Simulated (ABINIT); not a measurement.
# AlPt3 (Pm-3m) in ABINIT: a series of runs

The runs below take AlPt3 through single point, with PBE, LDA, PBEsol.

Everything below comes from runs of ABINIT 10.8.3 (patched build). Logs are shortened: lines on timing, memory, paths and dates and some standing lists are left out, and cuts for length are marked. The log counts tension as positive stress, the text compression.

## 1. The structure

Symmetry: Pm-3m, No. 221, cubic system. The conventional cell has a = 3.890 Å, b = 3.890 Å, c = 3.890 Å, α = 90.00°, β = 90.00°, γ = 90.00°. Pt (site symmetry 4/mmm) is surrounded by 8 Pt at 2.75 Å and 4 Al at 2.75 Å. Around Al (site symmetry m-3m) lie 12 Pt at 2.75 Å.

The cell comes from a database or a generator and needn't be the stable form of this composition.

## 2. Single point, PBE

Input file run.abi:

```
# Pseudopotentials
pp_dirpath "./"
pseudos "Pt.GGA_PBE-JTH.xml, Al.GGA_PBE-JTH.xml"

# Structure
acell 7.3509056321 7.3509056321 7.3509056321
rprim
     1.0000000000     0.0000000000     0.0000000000
     0.0000000000     1.0000000000     0.0000000000
     0.0000000000     0.0000000000     1.0000000000
ntypat 2
znucl 78 13
natom 4
typat 1 1 1 2
xred
     0.5000000000     0.0000000000     0.5000000000
     0.5000000000     0.5000000000     0.0000000000
     0.0000000000     0.5000000000     0.5000000000
     0.0000000000     0.0000000000     0.0000000000

# Plane-wave basis
ecut 517.016339 eV
pawecutdg 38.0
pawxcdev 0

# k points
kptopt 1
ngkpt 7 7 7
nshiftk 1
shiftk 0.0 0.0 0.0

# Exchange and correlation
ixc 11

# Bands and occupations
nband 21
occopt 3
tsmear 0.05 eV

# SCF cycle
nstep 100
tolvrs 1.0e-9

# Output
iomode 3
prtwf 0
prtden 0
prteig 0
prtebands 0
```

Potentials or basis: JTH PAW PBE v2.0.

Run with:

```
$ abinit run.abi > log 2>&1
```

run.abo:

```text
.Version 10.8.3 of ABINIT
 Symmetries : space group Pm -3 m (#221); Bravais cP (primitive cubic)
================================================================================
 Values of the parameters that define the memory need of the present run
     intxc =       0    ionmov =       0      iscf =      17    lmnmax =      18
     lnmax =       6     mgfft =      30  mpssoang =       3    mqgrid =    3001
     natom =       4  nloc_mem =       2    nspden =       1   nspinor =       1
    nsppol =       1      nsym =      48    n1xccc =       1    ntypat =       2
    occopt =       3   xclevel =       2
       mpw =        1588          nfft =       27000          nkpt =          20
 PAW method is used; the additional fine FFT grid is defined by:
   mgfftf=        45    nfftf =     91125
================================================================================
================================================================================

--------------------------------------------------------------------------------
------------- Echo of variables that govern the present computation ------------
--------------------------------------------------------------------------------
 -outvars: echo values of preprocessed input variables --------
            acell      7.3509056321E+00  7.3509056321E+00  7.3509056321E+00 Bohr
              amu      1.95080000E+02  2.69815390E+01
             ecut      1.90000000E+01 Hartree
              ixc          11
         kptrlatt        7    0    0      0    7    0      0    0    7
          kptrlen      5.14563394E+01
            natom           4
            nband          21
            ngfft          30      30      30
          ngfftdg          45      45      45
             nkpt          20
            nstep         100
             nsym          48
           ntypat           2
           occopt           3
        pawecutdg      3.80000000E+01 Hartree
         pawxcdev           0
           prtden           0
        prtebands           0
           prteig           0
            prtwf           0
          spgroup         221
           tolvrs      1.00000000E-09
           tsmear      1.83746611E-03 Hartree
            typat      1  1  1  2
           useylm           1
           xangst      1.9449658687E+00  0.0000000000E+00  1.9449658687E+00
                       1.9449658687E+00  1.9449658687E+00  0.0000000000E+00
                       0.0000000000E+00  1.9449658687E+00  1.9449658687E+00
                       0.0000000000E+00  0.0000000000E+00  0.0000000000E+00
            xcart      3.6754528161E+00  0.0000000000E+00  3.6754528161E+00
                       3.6754528161E+00  3.6754528161E+00  0.0000000000E+00
                       0.0000000000E+00  3.6754528161E+00  3.6754528161E+00
                       0.0000000000E+00  0.0000000000E+00  0.0000000000E+00
             xred      5.0000000000E-01  0.0000000000E+00  5.0000000000E-01
                       5.0000000000E-01  5.0000000000E-01  0.0000000000E+00
                       0.0000000000E+00  5.0000000000E-01  5.0000000000E-01
                       0.0000000000E+00  0.0000000000E+00  0.0000000000E+00
            znucl       78.00000   13.00000

================================================================================

 chkinp: Checking input parameters for consistency.

================================================================================
== DATASET  1 ==================================================================

--- !DatasetInfo
iteration_state: {dtset: 1, }
dimensions: {natom: 4, nkpt: 20, mband: 21, nsppol: 1, nspinor: 1, nspden: 1, mpw: 1588, }
cutoff_energies: {ecut:  19.0, pawecutdg:  38.0, }
electrons: {nelect:   3.30000000E+01, charge:   0.00000000E+00, occopt:   3.00000000E+00, tsmear:   1.83746611E-03, }
meta: {optdriver: 0, ionmov: 0, optcell: 0, iscf: 17, paral_kgb: 0, }
...

 Exchange-correlation functional for the present dataset will be:
  GGA: Perdew-Burke-Ernzerhof functional - ixc=11
  J.P.Perdew, K.Burke, M.Ernzerhof, PRL 77, 3865 (1996)

 Real(R)+Recip(G) space primitive vectors, cartesian coordinates (Bohr,Bohr^-1):
 R(1)=  7.3509056  0.0000000  0.0000000  G(1)=  0.1360377  0.0000000  0.0000000
 R(2)=  0.0000000  7.3509056  0.0000000  G(2)=  0.0000000  0.1360377  0.0000000
 R(3)=  0.0000000  0.0000000  7.3509056  G(3)=  0.0000000  0.0000000  0.1360377
 Unit cell volume ucvol=  3.9721217E+02 bohr^3
 Angles (23,13,12)=  9.00000000E+01  9.00000000E+01  9.00000000E+01 degrees

 Coarse grid specifications (used for wave-functions):

 getcut: wavevector=  0.0000  0.0000  0.0000  ngfft=  30  30  30
         ecut(hartree)=     19.000   => boxcut(ratio)=   2.07988

 Fine grid specifications (used for densities):
[... 76 lines left out ...]
xred      :
- [  5.0000E-01,   0.0000E+00,   5.0000E-01, Pt]
- [  5.0000E-01,   5.0000E-01,   0.0000E+00, Pt]
- [  0.0000E+00,   5.0000E-01,   5.0000E-01, Pt]
- [  0.0000E+00,   0.0000E+00,   0.0000E+00, Al]
cartesian_forces: # hartree/bohr
- [ -0.00000000E+00,  -0.00000000E+00,  -0.00000000E+00, ]
- [ -0.00000000E+00,  -0.00000000E+00,  -0.00000000E+00, ]
- [ -0.00000000E+00,  -0.00000000E+00,  -0.00000000E+00, ]
- [ -0.00000000E+00,  -0.00000000E+00,  -0.00000000E+00, ]
force_length_stats: {min:   0.00000000E+00, max:   0.00000000E+00, mean:   0.00000000E+00, }
...

 Integrated electronic density in atomic spheres:
 ------------------------------------------------
 Atom  Sphere_radius  Integrated_density
    1        2.51622          8.68178467
    2        2.51622          8.68178467
    3        2.51622          8.68178467
    4        1.90363          0.70534975

================================================================================

 ----iterations are completed or convergence reached----

 Mean square residual over all n,k,spin=   20.109E-08; max=  41.221E-06
 reduced coordinates (array xred) for    4 atoms
       0.500000000000      0.000000000000      0.500000000000
       0.500000000000      0.500000000000      0.000000000000
       0.000000000000      0.500000000000      0.500000000000
       0.000000000000      0.000000000000      0.000000000000
 rms dE/dt=  0.0000E+00; max dE/dt=  0.0000E+00; dE/dt below (all hartree)
    1       0.000000000000      0.000000000000      0.000000000000
    2       0.000000000000      0.000000000000      0.000000000000
    3       0.000000000000      0.000000000000      0.000000000000
    4       0.000000000000      0.000000000000      0.000000000000

 cartesian coordinates (angstrom) at end:
    1      1.94496586868343     0.00000000000000     1.94496586868343
    2      1.94496586868343     1.94496586868343     0.00000000000000
    3      0.00000000000000     1.94496586868343     1.94496586868343
    4      0.00000000000000     0.00000000000000     0.00000000000000

 cartesian forces (hartree/bohr) at end:
    1     -0.00000000000000    -0.00000000000000    -0.00000000000000
    2     -0.00000000000000    -0.00000000000000    -0.00000000000000
    3     -0.00000000000000    -0.00000000000000    -0.00000000000000
    4     -0.00000000000000    -0.00000000000000    -0.00000000000000
 frms,max,avg= 0.0000000E+00 0.0000000E+00   0.000E+00  0.000E+00  0.000E+00 h/b

 cartesian forces (eV/Angstrom) at end:
    1     -0.00000000000000    -0.00000000000000    -0.00000000000000
    2     -0.00000000000000    -0.00000000000000    -0.00000000000000
    3     -0.00000000000000    -0.00000000000000    -0.00000000000000
    4     -0.00000000000000    -0.00000000000000    -0.00000000000000
 frms,max,avg= 0.0000000E+00 0.0000000E+00   0.000E+00  0.000E+00  0.000E+00 e/A
 length scales=  7.350905632100  7.350905632100  7.350905632100 bohr
              =  3.889931737367  3.889931737367  3.889931737367 angstroms
 Fermi (or HOMO) energy (hartree) =   0.35403   Average Vxc (hartree)=  -0.43999
 Eigenvalues (hartree) for nkpt=  20  k points:
 kpt#   1, nband= 21, wtk=  0.00292, kpt=  0.0000  0.0000  0.0000 (reduced coord)
  -0.03917    0.08408    0.13490    0.13490    0.13490    0.13508    0.13508    0.26243
   0.26243    0.26243    0.31913    0.31913    0.35775    0.36138    0.36138    0.36138
   0.37614    0.37614    0.37614    0.57802    0.61846
      occupation numbers for kpt#   1
   2.00000    2.00000    2.00000    2.00000    2.00000    2.00000    2.00000    2.00000
   2.00000    2.00000    2.00000    2.00000    0.23317    0.03601    0.03601    0.03601
   0.00001    0.00001    0.00001    0.00000    0.00000
 prteigrs : prtvol=0 or 1, do not print more k-points.

--- !EnergyTerms
iteration_state     : {dtset: 1, }
comment             : Components of total free energy in Hartree
kinetic             :  2.48566716068669E+01
hartree             :  9.88433360852152E+00
xc                  : -9.79420249230743E+00
Ewald energy        : -9.05393010319372E+01
psp_core            :  7.64542499984531E+00
local_psp           : -3.37785440134874E+01
PAW spherical_terms :  8.45599673070402E+00
internal            : -8.32696205917943E+01
'-kT*entropy'       : -8.57690682102451E-04
total_energy        : -8.32704782824764E+01
total_energy_eV     : -2.26590514743204E+03
...

--- !EnergyTermsDC
iteration_state     : {dtset: 1, }
comment             : '"Double-counting" decomposition of free energy'
band_energy         :  7.06178001077116E+00
Ewald energy        : -9.05393010319372E+01
psp_core            :  7.64542499984531E+00
xc_dc               : -8.43622475165971E+00
PAW spherical_terms :  9.98704827865671E-01
internal            : -8.32696159451148E+01
'-kT*entropy'       : -8.57690682102451E-04
total_energy_dc     : -8.32704736357969E+01
total_energy_dc_eV  : -2.26590502098945E+03
...

--- !EnergyTermsWithPAWCore
iteration_state     : {dtset: 1, }
comment             : 'Components of total free energy, including PAW core contributions'
Total energy        : -5.54841408610114E+04
Total energy DC     : -5.54841408563647E+04
Total energy (eV)   : -1.50980038749540E+06
Total energy DC (eV): -1.50980038736895E+06
...

 Cartesian components of stress tensor (hartree/bohr^3)
  sigma(1 1)= -1.87128618E-04  sigma(3 2)=  0.00000000E+00
  sigma(2 2)= -1.87128618E-04  sigma(3 1)=  0.00000000E+00
  sigma(3 3)= -1.87128618E-04  sigma(2 1)=  0.00000000E+00

-Cartesian components of stress tensor (GPa)         [Pressure=  5.5055E+00 GPa]
- sigma(1 1)= -5.50551402E+00  sigma(3 2)=  0.00000000E+00
- sigma(2 2)= -5.50551402E+00  sigma(3 1)=  0.00000000E+00
- sigma(3 3)= -5.50551402E+00  sigma(2 1)=  0.00000000E+00

== END DATASET(S) ==============================================================
================================================================================

 -outvars: echo values of variables after computation  --------
            acell      7.3509056321E+00  7.3509056321E+00  7.3509056321E+00 Bohr
           etotal     -8.3270473636E+01
            fcart     -0.0000000000E+00 -0.0000000000E+00 -0.0000000000E+00
                      -0.0000000000E+00 -0.0000000000E+00 -0.0000000000E+00
                      -0.0000000000E+00 -0.0000000000E+00 -0.0000000000E+00
                      -0.0000000000E+00 -0.0000000000E+00 -0.0000000000E+00
           strten     -1.8712861821E-04 -1.8712861821E-04 -1.8712861821E-04
                       0.0000000000E+00  0.0000000000E+00  0.0000000000E+00
           xangst      1.9449658687E+00  0.0000000000E+00  1.9449658687E+00
                       1.9449658687E+00  1.9449658687E+00  0.0000000000E+00
                       0.0000000000E+00  1.9449658687E+00  1.9449658687E+00
                       0.0000000000E+00  0.0000000000E+00  0.0000000000E+00
             xred      5.0000000000E-01  0.0000000000E+00  5.0000000000E-01
                       5.0000000000E-01  5.0000000000E-01  0.0000000000E+00
                       0.0000000000E+00  5.0000000000E-01  5.0000000000E-01
                       0.0000000000E+00  0.0000000000E+00  0.0000000000E+00
 Calculation completed.
```

Run time: 39 s. Hardware: 1 thread of Arm Neoverse V1, shared host; peak memory 0.14 GiB.

Results:

```
Free energy                                           : -2265.9050 eV
Pressure                                              : 5.5 GPa
Band gap on the k mesh                                : none (metal or under the smearing width)
Valence electrons inside the program's atomic spheres : Pt 8.68; Al 0.71
```

Levels at points of the mesh, in eV from the Fermi level:
| k point | band 12 | band 13 | band 14 | band 15 | band 16 | band 17 | band 18 | band 19 | band 20 | band 21 |
| --- | --- | --- | --- | --- | --- | --- | --- | --- | --- | --- |
| (0.00, 0.00, 0.00) | -0.95 | 0.10 | 0.20 | 0.20 | 0.20 | 0.60 | 0.60 | 0.60 | 6.10 | 7.20 |

[end of part 1 of 2]
